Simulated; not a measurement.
# Co3Mo (P6_3/mmc): reference runs, part 2 of 2

Earlier steps stand in the parts before.

## 3. Single point, PBEsol, collinear spin, ferromagnetic start (atoms moved at random, drawn with an rms of 0.05 Å)

File input.yaml:

```yaml
crystal:
  lattice:
    - [5.1245, 0.0, 0.0]
    - [-2.56225, 4.4379471817, 0.0]
    - [0.0, 0.0, 4.1125]
  atoms:
    - { symbol: Mo, position: [0.667677, 0.330982, 0.749097], spin: 1.0 }
    - { symbol: Mo, position: [0.325171, 0.6496, 0.242447], spin: 1.0 }
    - { symbol: Co, position: [0.671785, 0.839814, 0.754601], spin: 2.0 }
    - { symbol: Co, position: [0.854496, 0.175554, 0.254512], spin: 2.0 }
    - { symbol: Co, position: [0.156548, 0.316329, 0.752981], spin: 2.0 }
    - { symbol: Co, position: [0.32374, 0.16215, 0.251142], spin: 2.0 }
    - { symbol: Co, position: [0.164373, 0.829644, 0.749492], spin: 2.0 }
    - { symbol: Co, position: [0.844715, 0.666933, 0.256389], spin: 2.0 }
hamiltonian:
  xc: pbesol
  pseudopotentials: { kind: paw }
magnetization:
  spin_polarized: true
kpoints:
  mp_grid: { grid: [6, 6, 7] }
scf:
  occupations: { method: fermi_dirac, width: 0.05 }
output:
  forces: true
  stress: true
  eigenvalues: true
```

Potentials or basis: built-in PAW.

Started as:

```sh
dft run input.yaml --threads 4 --pin off --max-ram 11264MiB --backend cpu --events-out ev --progress --plain --runs-dir out
```

What it wrote:

```text
Warning: RAYON_NUM_THREADS=4 ignored (pool sized by the plan → 4); use --threads N
Engine: dft, x86_64-unknown-linux-gnu
Pseudopotentials: kind: paw
Pseudopotential: Mo, paw, valence charge 14, recommended cutoff 420 eV (normal), Mo.paw
Pseudopotential: Co, paw, valence charge 17, recommended cutoff 420 eV (normal), Co.paw
Functional definition: PBEsol
  exchange = pbesol_x
  correlation = pbesol_c
Crystal: 8 atoms, lattice volume = 93.528 Å³
Basis set: ecut = 420 eV, 1843 PW (Γ), exchange–correlation on 72×72×60 points (8 copies of the dense FFT grid, shifted against one another)
Bands: 87, of which v1, the nominal top of the filled ones, is band 65 counted from 1 (64 counted from 0)
Symmetry: 1 space group operations
Space group: P1 (ITA 1), of the structure as read, at distance tolerance 4.5e-5 Å
Magnetic group: BNS 1.1 (UNI 1), of the structure as read, at distance tolerance 4.5e-5 Å
k-points: 128 of 252 (time reversal used)
Non-local potential: Mo, projectors of the file, l = 0: 3, l = 1: 2, l = 2: 2, l = 3: 1
Non-local potential: Co, projectors of the file, l = 0: 3, l = 1: 2, l = 2: 3, l = 3: 1
PAW form: soft (Blöchl's): semilocal exchange-correlation on the pseudo side does not see the compensation charge
PAW frozen core: Mo, regenerated for the run's functional, and the local potential with it (the file was generated under x = pbe(κ = 0.804, μ = 0.2195149727645171), c = pbe(β = 0.06672455060314922))
PAW frozen core: Co, regenerated for the run's functional, and the local potential with it (the file was generated under x = pbe(κ = 0.804, μ = 0.2195149727645171), c = pbe(β = 0.06672455060314922))
PAW one-centre angular grid: Mo, 590 points (default); XC on 64 Gauss nodes
PAW one-centre angular grid: Co, 590 points (default); XC on 64 Gauss nodes
Initial density: superposition of atomic densities (chi_scale 0.1, normalization cell)
Starting moments: Σ|m| = 14 μB on 8 of 8 sites
Initial wavefunctions: pseudopotential atomic-orbital guess
Functional: x = pbesol(κ = 0.804, μ = 0.12345679012345678), c = pbesol(β = 0.046)
SCF iter   1: F=—  HF=-40356.009196 eV  |F-HF|=—  |Δ(HF+E_count)|=         —  Δρ=2.27e-1 (↑2.27e-1 ↓1.19e-1)  dr2=1.43e1  dr2_m=2.38e1  M=2.573 μB ∫|m|=3.568 μB  β_m=0.30  ethr=3.10e-3  ⟨swp⟩=5.4  Hψ=69863  notcnv=0  defer=377
Mixer restart at iter 1: flushing history
preconditioner: auto → Kerker (q_TF=auto, 2.882 Å⁻¹)  [metal: Δε(μ)=0.003 eV  Ē_g=12.207 eV  σ=0.050 eV  W_gap=0.01  n_scr=32 (ndim 8)  ℏωp=33.9 eV  f_vac=0.000  D(μ)=7.00/eV (n_scr^D=70)]
spin=Collinear: Kerker preconditioning applied to the charge; magnetization (m = ρ↑ − ρ↓) channel mixes plain (no charge-response kernel on spin).
SCF iter   2: F=—  HF=-40350.667522 eV  |F-HF|=—  |Δ(HF+E_count)|=    5.34e0  Δρ=1.29e-1 (↑1.29e-1 ↓1.19e-1)  dr2=7.26e0  dr2_m=1.21e1  M=2.396 μB ∫|m|=3.531 μB  β_m=0.57  ethr=3.10e-3  ⟨swp⟩=2.0  Hψ=36280  notcnv=0  defer=2229
[... 24 lines left out ...]
Free energy (F): -40353.411724 eV
Harris-Foulkes:  -40353.411725 eV  (|F-HF|=5.23e-8)
Internal energy: -40353.364604 eV  (E = F + TS)
E sigma→0 (E₀):  -40353.388164 eV
Entropy (-TS):   -0.047120 eV (-5.890 meV/atom)
Fermi energy:    19.923128 eV
--- Per-component energies (eV) ---
  E_band       = -1471.520780
  E_kinetic    = 3616.368469
  E_local      = -19040.534359  (includes V_loc(G=0)·N_el)
  E_nonlocal   = 3013.059460
  E_hartree    = 7918.703008
  E_xc         = -1315.150740
  E_vxc        = -1689.163198  (∫ρ·V_xc dr)
  E_paw        = -15178.983454  (= ΣΔE_a)
  E_vpaw       = -3208.656456  (= ΣTr[D̂ρ^β])
  E_aug_tail   = 0.000450  (compensation charges beyond the density's cutoff)
  E_ewald      = -19368.376553
  E_core_change = 1.549114  (= ΣΔE_core)
  E_smearing   = -0.047120  (= −TS)
  E_closure    = -0.000000  (closes the sum)
  Σ components = -40353.411724   (vs F -40353.411724, Δ=0.00e0)
--- Forces (eV/Å), atoms counted from 1 ---
  atom   1  Mo    -0.09008469     0.07783311     0.15415286
  atom   2  Mo     0.33542333     0.78500907     0.32908439
  atom   3  Co     0.40161237    -0.24960718    -0.11888050
  atom   4  Co    -0.50334959    -0.97413394    -0.10112750
  atom   5  Co     0.32001698     0.04450438    -0.11708104
  atom   6  Co     0.31206092    -0.28656196     0.00728814
  atom   7  Co    -0.21554084     0.22197696     0.05576489
  atom   8  Co    -0.56013289     0.38100908    -0.20920372
  max |Σ_I F_I| component: 2.95e-5 eV/Å
--- Stress (GPa, compression-positive) ---
      -12.316160       0.485648       0.065982
        0.485648     -12.290135      -0.016716
        0.065982      -0.016716     -13.765480
  P = ⅓ Tr σ = -12.7906 GPa (-127.906 kbar)
--- Band table (eV; the first three rows and the last of 256) ---
  k-point 0 ↑: bands = ["-75.0276", "-75.0027", "-74.9966", "-74.9712", "-74.9558", "-74.9386", "-41.1762", "-41.1630", "-38.5264", "-38.4970", "-38.4933", "-38.4765", "-38.4702", "-38.4692", "-38.4544", "-38.4439", "-38.4186", "-38.4036", "-38.3577", "-38.3429", "-38.3321", "-38.3101", "-38.3083", "-38.3011", "-38.2894", "-38.2770", "-15.3239", "-15.3186", "-15.2744", "-15.2714", "-15.2590", "-15.2212", "11.3433", "14.6256", "15.0495", "15.1082", "15.1341", "15.1635", "15.3323", "15.4493", "15.5726", "16.1199", "16.2727", "17.6395", "17.6414", "17.8615", "17.8985", "17.9126", "17.9368", "17.9683", "18.0555", "18.0781", "18.1559", "18.1789", "18.3382", "18.3837", "18.3948", "18.4508", "18.4975", "18.7822", "18.7966", "18.8662", "19.7574", "19.8467", "19.9048", "20.3851", "20.9037", "20.9079", "20.9628", "20.9794", "21.0003", "21.0779", "21.5904", "21.6530", "23.1727", "23.2716", "23.8259", "24.9365", "24.9951", "25.3303", "28.6966", "29.7543", "29.8958", "30.0082", "30.1304", "31.7350", "31.9672"]
  k-point 1 ↑: bands = ["-75.0265", "-75.0032", "-74.9957", "-74.9723", "-74.9559", "-74.9389", "-41.1762", "-41.1638", "-38.5207", "-38.5031", "-38.4959", "-38.4943", "-38.4751", "-38.4646", "-38.4481", "-38.4361", "-38.4104", "-38.3982", "-38.3566", "-38.3461", "-38.3297", "-38.3141", "-38.3091", "-38.3024", "-38.2893", "-38.2771", "-15.3209", "-15.3159", "-15.2763", "-15.2712", "-15.2612", "-15.2264", "11.5612", "14.6150", "14.7170", "14.7271", "15.1472", "15.1705", "15.6691", "15.8747", "15.9072", "15.9518", "16.6439", "17.0502", "17.1006", "17.1949", "17.7348", "17.9142", "17.9407", "17.9719", "18.0261", "18.0899", "18.2813", "18.3224", "18.3852", "18.4439", "18.7813", "18.8619", "18.9286", "19.0569", "19.1096", "19.1732", "19.6890", "19.7460", "19.7879", "19.8979", "20.8726", "20.9001", "20.9768", "20.9979", "21.0250", "21.1745", "21.3754", "21.4310", "22.8859", "22.9867", "23.5462", "24.7943", "24.8659", "25.2586", "29.2334", "29.6184", "29.7641", "29.8779", "30.0520", "30.6880", "31.0399"]
  k-point 2 ↑: bands = ["-75.0239", "-75.0050", "-74.9928", "-74.9751", "-74.9559", "-74.9398", "-41.1761", "-41.1655", "-38.5177", "-38.5104", "-38.5041", "-38.4970", "-38.4867", "-38.4795", "-38.4365", "-38.4102", "-38.3996", "-38.3795", "-38.3608", "-38.3486", "-38.3302", "-38.3276", "-38.3098", "-38.3036", "-38.2896", "-38.2775", "-15.3132", "-15.3085", "-15.2808", "-15.2702", "-15.2672", "-15.2392", "12.1822", "14.4843", "14.5014", "14.5066", "15.0669", "15.1077", "15.7385", "15.9051", "16.4319", "16.4628", "16.5580", "16.5715", "16.6536", "16.9714", "17.7950", "17.8509", "17.8812", "17.9875", "18.1227", "18.1823", "18.3530", "18.3912", "18.4456", "18.4770", "18.5504", "19.1032", "19.1828", "19.2088", "19.3377", "19.7182", "19.7412", "19.8009", "19.8759", "20.2169", "20.7397", "20.7590", "20.7753", "20.8422", "21.0816", "21.1391", "21.4311", "21.5997", "22.2355", "22.3152", "22.7237", "24.3154", "24.4081", "24.5005", "29.2969", "29.3538", "29.4648", "29.7527", "29.8423", "29.9224", "31.5591"]
  k-point 127 ↓: bands = ["-74.5620", "-74.5368", "-74.5277", "-74.4676", "-74.4607", "-74.4529", "-41.2933", "-41.2847", "-38.0849", "-38.0648", "-38.0199", "-38.0142", "-37.9874", "-37.9593", "-37.9441", "-37.9372", "-37.9309", "-37.9186", "-37.9020", "-37.8916", "-37.8783", "-37.8586", "-37.8492", "-37.8383", "-37.8239", "-37.8187", "-15.4529", "-15.4422", "-15.4340", "-15.4199", "-15.3661", "-15.3621", "14.3324", "14.6110", "15.2127", "15.3978", "15.5222", "15.6268", "16.3116", "16.3632", "16.7335", "16.9169", "17.0200", "17.2214", "17.2719", "17.3772", "17.4804", "17.5340", "17.7152", "17.8384", "17.8825", "18.0940", "18.1062", "18.1655", "18.3748", "18.4505", "18.8075", "18.8689", "18.9092", "18.9941", "19.1531", "19.1791", "19.2734", "19.3861", "19.8749", "20.2356", "20.4566", "20.5003", "20.6322", "20.7144", "20.9800", "21.0054", "21.3998", "21.9159", "22.0418", "22.3974", "23.5600", "24.3909", "24.8054", "24.8983", "30.4049", "30.6106", "30.7508", "30.9766", "32.4661", "32.6988", "32.8568"]
```

Run time: 38 s. Hardware: 4 threads of AMD EPYC 9R45 (Zen 5), shared host; peak memory 1.7 GiB.

Results:

| Quantity | Value |
| --- | --- |
| Free energy | -40353.4117 eV |
| Pressure | -12.8 GPa |
| Largest force | 1.101 eV/Å |
| Band gap on the k mesh | none (metal or under the smearing width) |
| Net moment | 1.86 μB per cell |
| Absolute moment | 2.94 μB per cell |
| Site moments | Mo -0.15; Co +0.42, +0.38, +0.34, +0.45, +0.46 μB |

Forces in eV/Å, atoms in the order of the input:
```
Mo  -0.090  0.078  0.154
Mo   0.335  0.785  0.329
Co   0.402 -0.250 -0.119
Co  -0.503 -0.974 -0.101
Co   0.320  0.045 -0.117
Co   0.312 -0.287  0.007
Co  -0.216  0.222  0.056
Co  -0.560  0.381 -0.209
```

Caveat: the PAW data sets come from PBE, with cores solved anew for the run's functional, which leaves a small shift of forces and pressure; the starting moments weren't kept.
